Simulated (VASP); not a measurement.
A run of VASP 6.6.1 is set up as follows.

The input INCAR:

```
SYSTEM = HfSi
ALGO     = Fast           ! electronic algorithm
EDIFF    = 1E-6           ! SCF threshold, eV
ENCUT    = 520            ! plane-wave cutoff, eV
GGA      = PE             ! functional
ISIF     = 2              ! what is computed and relaxed
ISMEAR   = 0              ! smearing method
LASPH    = .True.         ! aspherical terms in the spheres
LCHARG   = .False.        ! write CHGCAR
LREAL    = .False.        ! projectors in reciprocal space
LWAVE    = .False.        ! write WAVECAR
NBANDS   = 38             ! bands
NELM     = 100            ! most SCF steps
PREC     = Accurate       ! precision mode
SIGMA    = 0.1            ! smearing width, eV
```

The input KPOINTS:

```
k-points
0
Gamma
  4 6 4
  0 0 0
```

The input POSCAR:

```
HfSi
1.0
    6.8623964900      0.0000000000      0.0000000000
    0.0000000000      3.7682256600      0.0000000000
    0.0000000000      0.0000000000      5.2234471500
Hf Si
4 4
Direct
    0.6751441400      0.2500000000      0.3743924000
    0.3248558600      0.7500000000      0.6256076000
    0.8248558600      0.7500000000      0.8743924000
    0.1751441400      0.2500000000      0.1256076000
    0.5431242300      0.2500000000      0.8608704700
    0.4568757700      0.7500000000      0.1391295300
    0.9568757700      0.7500000000      0.3608704700
    0.0431242300      0.2500000000      0.6391295300
```

Potentials or basis: VASP PAW PBE potentials, release 64 (Hf_pv, Si).

Command:

```console
$ cat potpaw_PBE.64/Hf_pv/POTCAR potpaw_PBE.64/Si/POTCAR > POTCAR
$ mpirun -np 1 vasp_std > vasp.out
```

Task: Estimate the largest force.

Result: 0.097 eV/Å.

Task: Estimate the band gap on the k mesh.

Result: None (metal or under the smearing width).

Task: Predict the pressure.

Result: 2.4 GPa.

Forces in eV/Å, atoms in the order of the input:
```
Hf  -0.020  0.000  0.034
Hf   0.020  0.000 -0.034
Hf   0.020  0.000  0.034
Hf  -0.020  0.000 -0.034
Si   0.018  0.000 -0.096
Si  -0.018  0.000  0.096
Si  -0.018  0.000 -0.096
Si   0.018  0.000  0.096
```

The run has no spin-orbit coupling, so splittings on Hf are missing.

Timing: the PBE single point behind this (8 atoms in its input) took 4.6 min on one MPI rank of Intel Xeon Platinum 8488C (Sapphire Rapids). The host was shared, so the time is rough.
